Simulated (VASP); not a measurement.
Runs of VASP 6.6.1 on Na3BrO. The structure is cubic, space group Pm-3m (No. 221). The conventional cell has a = 4.472 Å, b = 4.472 Å, c = 4.472 Å, α = 90.00°, β = 90.00°, γ = 90.00°. Na (site symmetry 4/mmm) is surrounded by 2 O at 2.24 Å. Around Br (site symmetry m-3m) lie 12 Na at 3.16 Å. Around O (site symmetry m-3m) lie 6 Na at 2.24 Å. The cell comes from a database or a generator and needn't be the stable form of this composition.

| cell | gap on the mesh (eV) | pressure (GPa) |
| --- | --- | --- |
| Pm-3m, 17.89 Å³/atom | (b) | 3.5 |
| Pm-3m, 18.63 Å³/atom | 2.01 | 1.8 |
| Pm-3m, 20.87 Å³/atom | (a) | -1.7 |
| Pm-3m, 16.39 Å³/atom | 2.43 | 8.4 |

Alike in all rows: task single point; level PBE; potentials or basis VASP PAW PBE potentials, release 64 (Na_pv, Br, O); no spin polarisation; k mesh 4 × 4 × 4; cutoff (eV) 520; smearing gaussian 0.01 eV.

Task: Estimate the missing entries.

Result: (a) 1.69; (b) 2.13.

A k mesh can miss the band edges, and the runs leave out spin-orbit coupling on Br.

Time and hardware: 4 timed runs behind this (PBE single point; inputs of 5 atoms) needed 23 to 33 s of wall time each, on one MPI rank of Intel Xeon Platinum 8259CL (Skylake/Cascade Lake). Launch command: `mpirun -np 1 vasp_std > vasp.out`. The hosts were shared with other jobs.
